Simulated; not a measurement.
Crystal: ZrTiN2.

```
Zr Ti N
1.0
     3.15874    0.00000    0.00000
     0.00000    3.15874    0.00000
     0.00000    0.00000    4.45966
Zr Ti N
1 1 2
Direct
  0.00000 0.00000 0.00000
  0.50000 0.50000 0.50000
  0.50000 0.50000 0.00000
  0.00000 0.00000 0.50000
```

The cell comes from a database or a generator and needn't be the stable form of this composition.

A run of the program on this cell left the log below. Logs are shortened: lines on timing, memory, paths and dates and some standing lists are left out, and cuts for length are marked.

```text
Warning: RAYON_NUM_THREADS=2 ignored (pool sized by the plan → 2); use --threads N
scf.n_extra_bands = 10 over 17 filled bands (N_el = 34.0): the run solves 27 bands
Engine: dft, aarch64-unknown-linux-gnu
Pseudopotentials: kind: paw
Pseudopotential: Zr, paw, valence charge 12, recommended cutoff 420 eV (normal), Zr.paw
Pseudopotential: Ti, paw, valence charge 12, recommended cutoff 420 eV (normal), Ti.paw
Pseudopotential: N, paw, valence charge 5, recommended cutoff 420 eV (normal), N.paw
Functional definition: SPW92
  exchange = slater_x
  correlation = pw_c
Crystal: 4 atoms, lattice volume = 44.497 Å³
Basis set: ecut = 420 eV, 855 PW (Γ)
Bands: 27, of which v1, the nominal top of the filled ones, is band 17 counted from 1 (16 counted from 0)
Symmetry: 16 space group operations
Space group: P4/mmm (ITA 123), of the structure as read, at distance tolerance 3.5e-5 Å
k-points: 60 of 384
Non-local potential: Zr, projectors of the file, l = 0: 3, l = 1: 2, l = 2: 2, l = 3: 2
Non-local potential: Ti, projectors of the file, l = 0: 3, l = 1: 2, l = 2: 3, l = 3: 1
Non-local potential: N, projectors of the file, l = 0: 2, l = 1: 2, l = 2: 1
PAW form: soft (Blöchl's): semilocal exchange-correlation on the pseudo side does not see the compensation charge
PAW frozen core: Zr, regenerated for the run's functional, and the local potential with it (the file was generated under x = pbe(κ = 0.804, μ = 0.2195149727645171), c = pbe(β = 0.06672455060314922))
PAW frozen core: Ti, regenerated for the run's functional, and the local potential with it (the file was generated under x = pbe(κ = 0.804, μ = 0.2195149727645171), c = pbe(β = 0.06672455060314922))
PAW frozen core: N, regenerated for the run's functional, and the local potential with it (the file was generated under x = pbe(κ = 0.804, μ = 0.2195149727645171), c = pbe(β = 0.06672455060314922))
PAW one-centre angular grid: Zr, 590 points (default); XC on 64 Gauss nodes
PAW one-centre angular grid: Ti, 590 points (default); XC on 64 Gauss nodes
PAW one-centre angular grid: N, 110 points (default); XC on 64 Gauss nodes
Initial density: superposition of atomic densities (neutral atoms: chi_scale 0, normalization atom), corrected by the library's trained network
Initial wavefunctions: pseudopotential atomic-orbital guess
Functional: x = slater, c = lda
SCF iter   1: F=—  HF=-7283.043755 eV  |F-HF|=—  |Δ(HF+E_count)|=         —  Δρ=1.09e-2  dr2=5.68e-2  ethr=1.77e-3  ⟨swp⟩=5.1  Hψ=6238  notcnv=0  defer=33
preconditioner: auto → Kerker (q_TF=auto, 2.609 Å⁻¹)  [metal: Δε(μ)=0.043 eV  Ē_g=10.224 eV  σ=0.050 eV  W_gap=0.21  n_scr=14 (ndim 8)  ℏωp=23.6 eV  f_vac=0.000  D(μ)=2.73/eV (n_scr^D=28)]
SCF iter   2: F=—  HF=-7283.033633 eV  |F-HF|=—  |Δ(HF+E_count)|=   1.01e-2  Δρ=5.47e-3  dr2=1.56e-2  ethr=1.67e-4  ⟨swp⟩=2.0  Hψ=2481  notcnv=0  defer=99
SCF iter   3: F=—  HF=-7283.030287 eV  |F-HF|=—  |Δ(HF+E_count)|=   3.35e-3  Δρ=8.45e-4  dr2=3.66e-4  ethr=4.58e-5  ⟨swp⟩=2.0  Hψ=2008  notcnv=0  defer=99
SCF iter   4: F=—  HF=-7283.030188 eV  |F-HF|=—  |Δ(HF+E_count)|=   9.89e-5  Δρ=1.43e-4  dr2=1.35e-5  ethr=1.08e-6  ⟨swp⟩=2.1  Hψ=1790  notcnv=0  defer=99
SCF iter   5: F=—  HF=-7283.030188 eV  |F-HF|=—  |Δ(HF+E_count)|=   4.48e-7  Δρ=3.29e-5  dr2=1.28e-6  ethr=3.98e-8  ⟨swp⟩=2.4  Hψ=2069  notcnv=0  defer=99
SCF iter   6: F=—  HF=-7283.030187 eV  |F-HF|=—  |Δ(HF+E_count)|=   3.06e-7  Δρ=8.88e-6  dr2=1.08e-7  ethr=3.77e-9  ⟨swp⟩=1.4  Hψ=1701  notcnv=0  defer=99
SCF iter   7: F=-7283.030187 eV  HF=-7283.030187 eV  |F-HF|=1.37e-9  |Δ(HF+E_count)|=   2.58e-8  Δρ=1.74e-6  dr2=1.92e-9  ethr=2.94e-10  ⟨swp⟩=7.5  Hψ=5122  notcnv=0
SCF 1 converged in 7 iterations: F = -7283.030187 eV  dr2 = 1.92e-9
  greatest PAW one-centre occupation: 0.999 electrons in one spin orbital (limit 2), on the Ti atom at site 1 (counted from 0), in its partial waves of l = 0
NSCF: frozen V_eff on 129 k-points
SCF converged after 7 iterations
Free energy (F): -7283.030187 eV
Harris-Foulkes:  -7283.030187 eV  (|F-HF|=1.37e-9)
Internal energy: -7283.008736 eV  (E = F + TS)
E sigma→0 (E₀):  -7283.019462 eV
Entropy (-TS):   -0.021451 eV (-5.363 meV/atom)
Fermi energy:    16.427884 eV
--- Per-component energies (eV) ---
  E_band       = -141.196514
  E_kinetic    = 869.826628
  E_local      = -1477.638236  (includes V_loc(G=0)·N_el)
  E_nonlocal   = 185.356932
  E_hartree    = 521.205361
  E_xc         = -379.544991
  E_vxc        = -468.792805  (∫ρ·V_xc dr)
  E_paw        = -4082.245454  (= ΣΔE_a)
  E_vpaw       = -292.360517  (= ΣTr[D̂ρ^β])
  E_aug_tail   = 0.000319  (compensation charges beyond the density's cutoff)
  E_ewald      = -2920.825735
  E_core_change = 0.856439  (= ΣΔE_core)
  E_smearing   = -0.021451  (= −TS)
  E_closure    = -0.000000  (closes the sum)
  Σ components = -7283.030187   (vs F -7283.030187, Δ=0.00e0)
--- Forces (eV/Å), atoms counted from 1 ---
  atom   1  Zr    -0.00000000     0.00000000     0.00000000
  atom   2  Ti     0.00000000     0.00000000     0.00000000
  atom   3  N      0.00000000     0.00000000     0.00000000
  atom   4  N     -0.00000000    -0.00000000     0.00000000
  max |Σ_I F_I| component: 2.78e-29 eV/Å
--- Stress (GPa, compression-positive) ---
      -15.516101       0.000000       0.000000
        0.000000     -15.516101       0.000000
        0.000000       0.000000     -14.999918
  P = ⅓ Tr σ = -15.3440 GPa (-153.440 kbar)
--- Band table (eV; the first three rows and the last of 60) ---
  k-point 0: bands = ["-40.8663", "-32.6455", "-17.4598", "-17.3570", "-17.3570", "-10.9051", "-10.5582", "-10.5582", "0.2793", "1.1799", "11.4808", "13.3159", "13.3992", "13.3992", "14.1822", "14.1822", "14.2402", "15.9473", "15.9473", "15.9828", "17.0929", "17.2462", "19.4986", "19.9017", "19.9017", "20.1844", "21.1550"]
  k-point 1: bands = ["-40.8662", "-32.6456", "-17.4595", "-17.3566", "-17.3566", "-10.9341", "-10.5586", "-10.5586", "0.4461", "1.2692", "11.1597", "13.1078", "13.3449", "13.3449", "13.4480", "13.8767", "13.8767", "15.7463", "16.4512", "16.4512", "17.1292", "17.9919", "19.4406", "19.9386", "19.9386", "20.6479", "21.4700"]
  k-point 2: bands = ["-40.8660", "-32.6458", "-17.4588", "-17.3558", "-17.3558", "-10.9912", "-10.5595", "-10.5595", "0.7940", "1.4684", "10.6180", "11.5229", "13.2370", "13.2370", "13.4834", "13.4834", "13.8224", "15.1748", "17.2074", "17.3180", "17.3180", "18.6769", "19.3196", "19.9423", "19.9423", "21.0671", "22.6456"]
  k-point 59: bands = ["-40.8313", "-32.5128", "-17.5188", "-17.5188", "-17.4230", "-11.1640", "-11.1640", "-10.8486", "1.2163", "2.2371", "10.9604", "10.9604", "11.2173", "11.2445", "12.1970", "12.1970", "16.9663", "16.9663", "18.1019", "18.1019", "18.3310", "18.7360", "19.4624", "21.6515", "22.0340", "23.2617", "26.9208"]
```

Q: What input gives this log?

A: Band structure with LDA, no spin polarisation. The files as run (others can give the same):

input.yaml
```yaml
crystal:
  lattice:
    - [3.158743, 0.0, 0.0]
    - [0.0, 3.158743, 0.0]
    - [0.0, 0.0, 4.459663]
  atoms:
    - { symbol: Zr, position: [0.0, 0.0, 0.0] }
    - { symbol: Ti, position: [0.5, 0.5, 0.5] }
    - { symbol: "N", position: [0.5, 0.5, 0.0] }
    - { symbol: "N", position: [0.0, 0.0, 0.5] }
hamiltonian:
  xc: lda
  pseudopotentials: { kind: paw }
kpoints:
  mp_grid: { grid: [8, 8, 6] }
  band_path:
    path:
      - [[0.0, 0.0, 0.0], [0.0, 0.5, 0.0], [0.5, 0.5, 0.0], [0.0, 0.0, 0.0], [0.0, 0.0, 0.5], [0.0, 0.5, 0.5], [0.5, 0.5, 0.5], [0.0, 0.0, 0.5]]
      - [[0.0, 0.5, 0.0], [0.0, 0.5, 0.5]]
      - [[0.5, 0.5, 0.0], [0.5, 0.5, 0.5]]
    npoints: 14
scf:
  occupations: { method: fermi_dirac, width: 0.05 }
  n_extra_bands: 10
output:
  forces: true
  stress: true
  eigenvalues: true
  fatbands: true
```

Potentials or basis: built-in PAW.
Run with:
```console
$ dft run input.yaml --threads 2 --pin off --max-ram 5632MiB --backend cpu --events-out ev --progress --plain --runs-dir out
```

Caveat: the pressure holds a Pulay correction of +0.6 GPa for the finite cutoff; the PAW data sets come from PBE, with cores solved anew for the run's functional, which leaves a small shift of forces and pressure.

A run of the LDA band structure behind this (4 atoms in its input) took 5.3 s on 2 threads of Arm Neoverse V1, with a peak memory of 0.36 GiB. The host was shared, so the time is rough. The program was a development build.
